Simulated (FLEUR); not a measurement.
## VRu under changes of volume

One of the cells (13.818 Å³/atom); the others are scaled copies at fixed shape and fractional positions:

```xyz
2
Lattice="2.9635 0.0000 0.0000 0.0000 2.9635 0.0000 0.0000 0.0000 3.1467" Properties=species:S:1:pos:R:3 pbc="T T T"
Ru    0.0000    0.0000    0.0000
V     1.4817    1.4817    1.5734
```

```yaml
Program: FLEUR MaX-R8.1 (later development tree)
Functional: PBE
Potentials_or_basis: all-electron
Basis: FLAPW
Kmax: 4.83 1/bohr
k_mesh: 9 × 9 × 9
Occupations: fermi-dirac, width 0.05 eV
Spin: collinear spin, ferromagnetic start
Starting_moments: "[1.0, 2.001] μB"
```

```csv
volume (Å³/atom),energy over the lowest point (meV/atom),moment (μB per cell)
12.734,46.53,0.00
13.005,20.86,0.00
13.547,0.00,0.41
13.818,?,?
14.089,11.14,0.59
14.360,27.30,0.63
```

Q: What does the run at 13.818 Å³/atom give?

A: Energy over the lowest point 1.74 meV/atom; moment 0.53 μB per cell.

Worked out: A Birch-Murnaghan fit of order 3 (a polynomial in V^(-2/3)) to the other rows has its minimum at 13.61 Å³/atom with B0 = V·E''(V) = 236 GPa and B' = 4.8 at fixed shape and positions, which overstates the stiffness. It gives 1.93 meV/atom at 13.818 Å³/atom, against the run's 1.74. A parabola through the other rows of the moment, of slope 0.38 μB per Å³/atom there, gives 0.48 μB, against the run's 0.53.

Energies are extrapolated to zero smearing.

Time and hardware: 6 timed runs behind this (PBE equation of state; inputs of 2 atoms) took 5.2 to 6.6 min of wall time each (median 5.8 min), on one thread of Arm Neoverse V1. Launch command: `inpgen -f crystal.txt -profile fastHighL; fleur_MPI`. The hosts were shared with other jobs, which can slow a run.
